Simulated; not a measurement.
The system is MgTe.

```
CELL_PARAMETERS angstrom
0.00000 2.97240 2.97240
2.97240 0.00000 2.97240
2.97240 2.97240 0.00000
ATOMIC_POSITIONS crystal
Te 0.50000 0.50000 0.50000
Mg 0.00000 0.00000 0.00000
```

The cell comes from a database or a generator and needn't be the stable form of this composition.

| Quantity | Value |
| --- | --- |
| Program | unnamed code |
| Task | relaxation of cell and atoms |
| Functional | BLYP |
| Dispersion | D3(BJ) |
| Potentials or basis | built-in PAW |
| Cutoff | 420 eV (not typed: the program's choice for these potentials) |
| k mesh | 8 × 8 × 8 |
| Occupations | fermi-dirac, width 0.05 eV |
| Spin | no spin polarisation |

At the start: volume 26.26 Å³/atom.

Q: Where does the relaxation end?

A: It ends after 5 steps and the volume is 24.83 Å³/atom (-5.4 %); space group Fm-3m (No. 225, to 0.05 Å).

The path:
| step | energy change (eV) | largest force (eV/Å) | volume (Å³) |
| --- | --- | --- | --- |
| 1 | 0.0000 | 0.0000 | 52.52 |
| 2 | -0.0226 | 0.0000 | 48.70 |
| 3 | -0.0257 | 0.0000 | 49.76 |
| 4 | -0.0257 | 0.0000 | 49.67 |
| 5 | -0.0254 | 0.0000 | 49.67 |

Final structure:
```cif
data_structure
_symmetry_space_group_name_H-M 'P 1'
_symmetry_Int_Tables_number 1
_cell_length_a 4.1260
_cell_length_b 4.1260
_cell_length_c 4.1260
_cell_angle_alpha 60.000
_cell_angle_beta 60.000
_cell_angle_gamma 60.000
_cell_volume 49.67
loop_
_atom_site_label
_atom_site_type_symbol
_atom_site_fract_x
_atom_site_fract_y
_atom_site_fract_z
_atom_site_occupancy
Te1 Te 0.50000 0.50000 0.50000 1
Mg1 Mg 0.00000 0.00000 0.00000 1
```

Caveat: the plane-wave basis is chosen anew once the cell has moved, so the energies of steps on either side of that aren't comparable; the PAW data sets come from PBE, with cores solved anew for the run's functional, which leaves a small shift of forces and pressure.

Run time: the BLYP+D3(BJ) cell relaxation behind this (2 atoms in its input) needed 4.5 s on 2 threads of Arm Neoverse V1, with a peak memory of 0.32 GiB. Command: `dft run input.yaml --threads 2 --pin off --max-ram 5632MiB --backend cpu --events-out ev --progress --plain --runs-dir out`. The host was shared, so the time is rough. The program was a development build.
